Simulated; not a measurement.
All-electron card of LiAg

```yaml
crystal:
  lattice:
    - [3.16800, 0.00000, 0.00000]
    - [0.00000, 3.16800, 0.00000]
    - [0.00000, 0.00000, 3.16800]
  atoms:
    - { symbol: Li, position: [0.00000, 0.00000, 0.00000] }
    - { symbol: Ag, position: [0.50000, 0.50000, 0.50000] }
```

Atoms are numbered in the order listed.

Conventional cell: a = 3.168 Å, b = 3.168 Å, c = 3.168 Å, α = 90.00°, β = 90.00°, γ = 90.00°. Li (atom 1) is surrounded by 8 Ag at 2.74 Å. Around Ag (atom 2) lie 8 Li at 2.74 Å.

The cell is COD entry 9008815, as deposited and not checked against the literature; nothing was relaxed.

Methods: DFT, PBE, all-electron LAPW, scalar-relativistic; DFT, PBE, PAW with the program's default frozen-core files, scalar-relativistic.

For LAPW: a Γ-centred 13×13×13 k mesh, Fermi–Dirac smearing of 0.05 eV, basis error target 0.5 meV/atom, no spin polarisation. PAW takes a cutoff of 420 eV at this cell. The runs share mesh, smearing and spin set-up. Values come from LAPW unless marked.

```
Band gap                                          : none: bands cross the Fermi level, a metal
Pressure at this cell                             : 0.39 GPa
Density of states at the Fermi level (0.2 eV bin) : 0.53 states/eV per cell
Volume per atom                                   : 15.90 Å³
```

Task: Give the computed value. Löwdin charges (with 0.17 e of the cell spilling out of the atomic basis, so their sizes and signs hang on that basis).

Result: Li1 0.23, Ag2 -0.06 e.

Task: Predict this quantity. Bader charges (from the PAW run).

Result: Li1 +0.84, Ag2 -0.84 e.

Timing: of two timed runs behind this (inputs of 2 atoms), the shorter took 15 s of wall time and the longer 16 s, on one thread (processor not recorded). The program was a development build.
